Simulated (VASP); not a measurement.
**MgZnO2 under changes of volume**

One of the cells (10.119 Å³/atom); the others are scaled copies at fixed shape and fractional positions:

```
CELL_PARAMETERS angstrom
1.53189 0.88444 4.97923
-1.53189 0.88444 4.97923
0.00000 -1.76888 4.97923
ATOMIC_POSITIONS crystal
Zn 0.50000 0.50000 0.50000
Mg 0.00000 0.00000 0.00000
O 0.74709 0.74709 0.74709
O 0.25291 0.25291 0.25291
```

The cell comes from a database or a generator and needn't be the stable form of this composition.

- Program: VASP 6.6.1
- Functional: PBE
- Potentials or basis: VASP PAW PBE potentials, release 64 (Zn, Mg, O)
- Cutoff: 520 eV
- k mesh: 10 × 10 × 10
- Occupations: fermi-dirac, width 0.05 eV
- Spin: no spin polarisation

```tsv
volume (Å³/atom)	energy over the lowest point (meV/atom)	pressure (GPa)	gap on the mesh (eV)	largest force (eV/Å)
9.326	16.72	10.6	2.78	0.049
9.524	?	?	?	?
9.722	0.00	2.8	2.50	0.005
10.119	0.66	-3.5	2.25	0.028
10.318	6.44	-6.2	2.13	0.041
10.516	15.35	-8.6	2.02	0.052
```

Problem. What does the run at 9.524 Å³/atom give?

Solution. Energy over the lowest point 5.95 meV/atom; pressure 6.5 GPa; gap on the mesh 2.64 eV; largest force 0.025 eV/Å.

Worked out: A Birch-Murnaghan fit of order 3 (a polynomial in V^(-2/3)) to the other rows has its minimum at 9.90 Å³/atom with B0 = V·E''(V) = 159 GPa and B' = 4.4 at fixed shape and positions, which overstates the stiffness. It gives 5.95 meV/atom at 9.524 Å³/atom, against the run's 5.95, and -dE/dV = 6.7 GPa, against 6.5. A straight line through the other rows of the gap, of slope -6.33 eV per unit of ln V, gives 2.64 eV, against the run's 2.64.

Energies are extrapolated to zero smearing.

A mesh can miss the band edges.

Timing: 6 timed runs behind this (PBE equation of state; inputs of 4 atoms) took 4.9 to 6.8 min of wall time each (median 6 min), on one MPI rank of AMD EPYC 7R43 (Zen 3). Launch command: `mpirun -np 1 vasp_std > vasp.out`. The hosts were shared with other jobs, which can slow a run.
